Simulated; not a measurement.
# InBi (P4/nmm): a series of runs

The runs below take InBi through phonons, elastic constants, with LDA.

Program: an electronic-structure code. These are calculated values, not measurements. Logs are shortened: lines on timing, memory, paths and dates and some standing lists are left out, and cuts for length are marked.

## 1. The crystal as given

Symmetry: P4/nmm, No. 129, tetragonal system. Conventional cell: a = 4.959 Å, b = 4.959 Å, c = 4.840 Å, α = 90.00°, β = 90.00°, γ = 90.00°. Bi (site symmetry 4mm) is surrounded by 4 In at 3.12 Å. Around In (site symmetry -4m2) lie 4 Bi at 3.12 Å and 4 In at 3.51 Å.

## 2. Phonons, LDA

input.yaml

```yaml
crystal:
  lattice:
    - [4.9589, 0.0, 0.0]
    - [0.0, 4.9589, 0.0]
    - [0.0, 0.0, 4.8396]
  atoms:
    - { symbol: Bi, position: [0.5, 0.0, 0.6082] }
    - { symbol: Bi, position: [0.0, 0.5, 0.3918] }
    - { symbol: In, position: [0.5, 0.5, 0.0] }
    - { symbol: In, position: [0.0, 0.0, 0.0] }
hamiltonian:
  xc: lda
  pseudopotentials: { kind: paw }
kpoints:
  mp_grid: { grid: [5, 5, 5] }
scf:
  occupations: { method: fermi_dirac, width: 0.05 }
phonons:
  method: dfpt
```

Potentials or basis: built-in PAW.

The run is started by

```bash
$ dft run input.yaml --threads 2 --pin off --max-ram 5632MiB --backend cpu --events-out ev --progress --plain --runs-dir out
```

What it wrote:

```text
Warning: RAYON_NUM_THREADS=2 ignored (pool sized by the plan → 2); use --threads N
zone centre: on kpoints.mp_grid the ground state, and the responses unless they are solved on pairs of k-points, stand on 27 of the mesh's 125 k-points, reduced under 4 symmetry operations, with k and −k counted as one. Each operation leaves every solved displacement unchanged or reverses it
Engine: dft, x86_64-unknown-linux-gnu
Pseudopotentials: kind: paw
Pseudopotential: Bi, paw, valence charge 15, recommended cutoff 420 eV (normal), Bi.paw
Pseudopotential: In, paw, valence charge 13, recommended cutoff 420 eV (normal), In.paw
Functional definition: SPW92
  exchange = slater_x
  correlation = pw_c
Crystal: 4 atoms, lattice volume = 119.009 Å³
Basis set: ecut = 420 eV, 2325 PW (Γ), exchange–correlation on 72×72×72 points (8 copies of the dense FFT grid, shifted against one another)
Bands: 34, of which v1, the nominal top of the filled ones, is band 28 counted from 1 (27 counted from 0)
Symmetry: 16 space group operations
k-points: 27 of 125 (irreducible under 4 space group operations, time reversal used)
Non-local potential: Bi, projectors of the file, l = 0: 2, l = 1: 2, l = 2: 2, l = 3: 2
Non-local potential: In, projectors of the file, l = 0: 2, l = 1: 2, l = 2: 2, l = 3: 2
PAW form: soft (Blöchl's): semilocal exchange-correlation on the pseudo side does not see the compensation charge
PAW frozen core: Bi, regenerated for the run's functional, and the local potential with it (the file was generated under x = pbe(κ = 0.804, μ = 0.2195149727645171), c = pbe(β = 0.06672455060314922))
PAW frozen core: In, regenerated for the run's functional, and the local potential with it (the file was generated under x = pbe(κ = 0.804, μ = 0.2195149727645171), c = pbe(β = 0.06672455060314922))
PAW one-centre angular grid: Bi, 590 points (default); XC on 64 Gauss nodes
PAW one-centre angular grid: In, 590 points (default); XC on 64 Gauss nodes
Initial density: superposition of atomic densities (neutral atoms: chi_scale 0, normalization atom), corrected by the library's trained network
Initial wavefunctions: pseudopotential atomic-orbital guess
Functional: x = slater, c = lda
SCF iter   1: F=—  HF=-35086.148562 eV  |F-HF|=—  |Δ(HF+E_count)|=         —  Δρ=5.64e-3  dr2=2.03e-2  ethr=1.77e-3  ⟨swp⟩=7.4  Hψ=4210  notcnv=0
preconditioner: auto → Resta (q_TF=auto, 2.406 Å⁻¹)  ε∞=3.2  [insulator: Δε(μ)=0.446 eV  Ē_g=17.330 eV  σ=0.050 eV  W_gap=0.77  n_scr=26 (ndim 8)  ℏωp=25.5 eV  f_vac=0.000  D(μ)=0.81/eV (n_scr^D=0)  ε∞_Penn≈3.2]
SCF iter   2: F=—  HF=-35086.142628 eV  |F-HF|=—  |Δ(HF+E_count)|=   5.93e-3  Δρ=2.15e-3  dr2=2.94e-3  ethr=3.62e-5  ⟨swp⟩=2.0  Hψ=1650  notcnv=0  defer=12
SCF iter   3: F=—  HF=-35086.142023 eV  |F-HF|=—  |Δ(HF+E_count)|=   6.05e-4  Δρ=5.01e-4  dr2=2.47e-4  ethr=5.26e-6  ⟨swp⟩=2.3  Hψ=1556  notcnv=0  defer=12
SCF iter   4: F=—  HF=-35086.141980 eV  |F-HF|=—  |Δ(HF+E_count)|=   4.28e-5  Δρ=8.16e-5  dr2=1.01e-5  ethr=4.42e-7  ⟨swp⟩=2.0  Hψ=1072  notcnv=0  defer=12
SCF iter   5: F=—  HF=-35086.141964 eV  |F-HF|=—  |Δ(HF+E_count)|=   1.61e-5  Δρ=2.08e-5  dr2=4.91e-7  ethr=1.80e-8  ⟨swp⟩=3.0  Hψ=1675  notcnv=0  defer=12
SCF iter   6: F=—  HF=-35086.141959 eV  |F-HF|=—  |Δ(HF+E_count)|=   5.29e-6  Δρ=2.77e-6  dr2=9.64e-9  ethr=8.76e-10  ⟨swp⟩=2.4  Hψ=1626  notcnv=0  defer=12
SCF iter   7: F=—  HF=-35086.141959 eV  |F-HF|=—  |Δ(HF+E_count)|=   2.82e-9  Δρ=4.06e-7  dr2=1.96e-10  ethr=1.72e-11  ⟨swp⟩=2.4  Hψ=1392  notcnv=0  defer=12
SCF iter   8: F=—  HF=-35086.141959 eV  |F-HF|=—  |Δ(HF+E_count)|=  1.96e-10  Δρ=1.11e-7  dr2=1.39e-11  ethr=1.00e-12  ⟨swp⟩=10.3  Hψ=5217  notcnv=0
SCF iter   9: F=-35086.141959 eV  HF=-35086.141959 eV  |F-HF|=2.18e-11  |Δ(HF+E_count)|=  7.28e-12  Δρ=2.09e-8  dr2=4.19e-13  ethr=1.00e-12  ⟨swp⟩=5.9  Hψ=4105  notcnv=0
SCF 1 converged in 9 iterations: F = -35086.141959 eV  dr2 = 4.19e-13
DFPT response loops at Γ: preconditioner auto → Kerker (q_TF=auto, 2.406 Å⁻¹) (partly filled bands, converged f_vac=0.000); β = 1.00, the filter's whole step (`scf.mixing.beta` (0.50) is not read by the response loops under this deck's `scf.mixing.preconditioner`; to damp them name `kerker` or `kerker_dos`, under which they read `scf.mixing.beta`, and type it under 1.00, their step now; both keys bind the ground state too); Broyden in place of MSR1
SCF converged after 9 iterations
Free energy (F): -35086.141959 eV
Harris-Foulkes:  -35086.141959 eV  (|F-HF|=2.18e-11)
Internal energy: -35086.134353 eV  (E = F + TS)
E sigma→0 (E₀):  -35086.138156 eV
Entropy (-TS):   -0.007606 eV (-1.901 meV/atom)
Fermi energy:    9.715581 eV
--- Per-component energies (eV) ---
  E_band       = -257.519319
  E_kinetic    = 1091.175745
  E_local      = -5173.054882  (includes V_loc(G=0)·N_el)
  E_nonlocal   = 1865.122829
  E_hartree    = 1814.436386
  E_xc         = -729.256120
  E_vxc        = -492.683605  (∫ρ·V_xc dr)
  E_paw        = -28731.624675  (= ΣΔE_a)
  E_vpaw       = -1176.951180  (= ΣTr[D̂ρ^β])
  E_aug_tail   = -0.001002  (compensation charges beyond the density's cutoff)
  E_ewald      = -5223.491938
  E_core_change = 0.559303  (= ΣΔE_core)
  E_smearing   = -0.007606  (= −TS)
  E_closure    = 0.000000  (closes the sum)
  Σ components = -35086.141959   (vs F -35086.141959, Δ=0.00e0)
--- Band table (eV; the first three rows and the last of 27) ---
  k-point 0: bands = ["-12.6154", "-12.5979", "-12.5527", "-12.5527", "-12.5522", "-12.5522", "-12.5452", "-12.5436", "-12.5277", "-12.4981", "-4.5232", "-4.5176", "-4.4244", "-4.4048", "-4.4048", "-4.3312", "-4.3312", "-4.2977", "-4.2899", "-4.1920", "-2.2821", "0.2922", "5.3695", "6.6090", "6.6090", "7.1208", "7.9171", "10.6655", "10.9927", "10.9927", "13.1765", "13.1765", "13.4323", "13.7872"]
  k-point 1: bands = ["-12.6149", "-12.5972", "-12.5530", "-12.5530", "-12.5521", "-12.5521", "-12.5439", "-12.5436", "-12.5260", "-12.4984", "-4.5218", "-4.5177", "-4.4195", "-4.4111", "-4.4111", "-4.3336", "-4.3336", "-4.2940", "-4.2900", "-4.1920", "-2.1047", "0.1260", "4.5151", "6.9051", "6.9051", "7.2519", "9.2295", "10.0970", "10.4969", "10.4969", "12.3018", "12.8948", "12.8948", "14.5993"]
  k-point 2: bands = ["-12.6142", "-12.5962", "-12.5534", "-12.5534", "-12.5522", "-12.5522", "-12.5443", "-12.5411", "-12.5234", "-12.4990", "-4.5187", "-4.5180", "-4.4213", "-4.4213", "-4.4127", "-4.3374", "-4.3374", "-4.2903", "-4.2878", "-4.1920", "-1.6976", "-0.2950", "3.7699", "7.5161", "7.7239", "7.7239", "9.0640", "9.1968", "9.1968", "11.1401", "11.8514", "13.3358", "13.3358", "14.1851"]
  k-point 26: bands = ["-12.5774", "-12.5766", "-12.5690", "-12.5644", "-12.5552", "-12.5549", "-12.5519", "-12.5453", "-12.5165", "-12.5156", "-4.4995", "-4.4968", "-4.4483", "-4.4255", "-4.3709", "-4.3532", "-4.3310", "-4.3232", "-4.2852", "-4.2653", "-0.6200", "-0.4418", "4.4251", "4.8049", "5.9235", "6.4116", "6.8284", "7.5313", "12.9238", "13.6664", "14.8306", "14.9771", "15.4868", "16.0803"]
--- Phonons (Γ-DFPT): 4 representative perturbations + reference, on 27 of 125 k-points (Σ response iterations 12) ---
  k mesh reduced under 4 symmetry operations, with k and −k counted as one. Each operation leaves every solved displacement unchanged or reverses it
  ASR residual: 2.325e-4 → 0.000e0 eV/Å²; symmetrization residual: 3.841e-5 eV/Å²
  ASR residual per site (eV/Å²): 2.32e-4 2.32e-4 6.65e-5 6.65e-5
  Γ frequencies (cm⁻¹): 0.00 0.00 0.00 37.36 37.36 66.46 72.42 72.42 80.81 97.87 97.87 113.77
  non-analytic LO–TO correction: not included (Born effective charges unavailable; polar crystals: no LO–TO splitting at Γ)
```

It took 14 s on 2 threads of Intel Xeon 6975P-C (Granite Rapids), shared host; peak memory 0.78 GiB.

Results:

```
Free energy                   : -35086.1420 eV
Band gap on the k mesh        : none (metal or under the smearing width)
Highest phonon frequency at Γ : 114 cm⁻¹
```

Phonon frequencies in cm⁻¹ (negative: imaginary):
| q point | frequencies |
| --- | --- |
| (0.000, 0.000, 0.000) | 0 0 0 37 37 66 72 72 81 98 98 114 |

Caveat: spin-orbit coupling is left out, which moves the levels of the heavy elements; the PAW data sets come from PBE, with cores solved anew for the run's functional, which leaves a small shift of forces and pressure.

## 3. Elastic constants, LDA

input.yaml, as its differences from that of step 2:

```diff
@@ -17,3 +17,7 @@
   occupations: { method: fermi_dirac, width: 0.05 }
-phonons:
-  method: dfpt
+output:
+  forces: true
+  stress: true
+elastic:
+  mode: relaxed_ion
+  stencil: two_point
```

Potentials or basis: built-in PAW.

The run is started by

```bash
$ dft run input.yaml --threads 2 --pin off --max-ram 5632MiB --backend cpu --events-out ev --progress --plain --runs-dir out
```

Wall time 45 s (2 threads of Intel Xeon 6975P-C (Granite Rapids), shared host); peak memory 0.52 GiB.

Results (log left out):

```
Free energy            : -35086.1420 eV
Pressure               : -2.2 GPa
Band gap on the k mesh : none (metal or under the smearing width)
Voigt bulk modulus     : 37 GPa
```

Stress tensor (GPa, compression positive):
```
-2.44  0.00  0.00
 0.00 -2.44  0.00
 0.00  0.00 -1.79
```

Levels at points of the mesh, in eV from the Fermi level:
```tsv
k point	band 26	band 27	band 28	band 29	band 30	band 31
(0.00, 0.00, 0.00)	-2.59	-1.79	0.95	1.28	1.28	3.46
```

Elastic tensor in Voigt notation (GPa, in the Cartesian axes of the cell as first typed):
```
51 46 23  0  0  0
46 51 23  0  0  0
24 24 42  0  0  0
 0  0  0 26  0  0
 0  0  0  0 26  0
 0  0  0  0  0 19
```

Caveat: elastic constants of metals need much finer meshes, so these are rough; spin-orbit coupling is left out, which moves the levels of the heavy elements; the PAW data sets come from PBE, with cores solved anew for the run's functional, which leaves a small shift of forces and pressure.
